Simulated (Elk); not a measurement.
## SnSe2: largest V_zz as volume scale varies

All-electron APW+lo DFT of a crystal at fixed atoms, scaled to volume_scale times the given cell; pressure positive in compression, energy less spherical unpolarised free atoms, largest_vzz the field gradient of largest size among the nuclei. The results are calculated, by Elk 11.2.3 patched.

The cell before it is scaled or strained (space group P-3m1, No. 164):
```
cell vectors (Å)
   3.8419     0.0000     0.0000
  -1.9209     3.3272     0.0000
   0.0000     0.0000     6.4859
atoms (fractions of the cell vectors)
Sn  0.00000  0.00000  0.00000
Se  0.66667  0.33333  0.75710
Se  0.33333  0.66667  0.24290
```

Settings of every row: method all-electron APW+lo; functional PBE; relativity scalar; k mesh 7x7x4; filling fermi-dirac; smearing width 0.0272 eV; radius times cutoff 8; density cutoff 16 1/bohr; wave l max 10; potential l max 7; inner l max 3; radial mesh scale 2; empty states per atom 8; radial step 4; loop limit 120; point nuclei yes; added local orbitals none.

Atom:
```csv
element,start moment (sign of the seed field),sphere radius (Å)
Sn,0,1.3018
Se,0,1.2012
Se,0,1.2012
```

Limits: a layered crystal: even scaling strains the bonds within the layers, so this curve is stiffer than the crystal under pressure; field gradient without spin-orbit coupling on heavy atoms; the cell comes from a prototype or a list of computed structures and needn't be the stable phase.

```csv
row,volume scale,V (Å³/atom),largest V_zz (1e21 V/m^2)
1,0.94,25.978,-7.79
2,0.96,26.53,-7.772
3,0.98,27.083,-7.749
4,0.99,27.36,-7.735
5,1,27.636,?
6,1.01,27.912,-7.701
7,1.02,28.189,-7.684
8,1.04,28.741,-7.645
9,1.06,29.294,-7.603
```

Question: what largest V_zz should row 5 give?

Worked fit of largest V_zz. Take t = volume scale − 1. The shown rows have t = -0.06, -0.04, -0.02, -0.01, 0.01, 0.02, 0.04, 0.06. Least squares give largest V_zz = −7.7187 + 1.574 × t + 6.2 × t² 1e21 V/m^2; a straight line predicts inner rows, each left out in turn, worse (root mean square 0.0073 against 0.0014 1e21 V/m^2). The rows lie off it by 0.001, 0.000, -0.001, -0.001, 0.001, 0.001, 0.001, -0.001. The withheld row has t = 0, so the fit gives −7.7187 + 1.574 × (0) + 6.2 × (0)² = -7.719 1e21 V/m^2.

The calculation gave -7.718 1e21 V/m^2. The fit lies 0.001 1e21 V/m^2 (0.53 % of the column's range) below it, one unit of the last digit.

Time and hardware: 9 timed runs behind this (inputs of 3 atoms) took 40 s to 3.8 min of wall time each (median 1.7 min), on one thread of Arm Neoverse N1 or Intel Xeon 6975P-C (Granite Rapids). Launch command: `OMP_NUM_THREADS=1 elk`. The hosts were shared, so the times are rough.
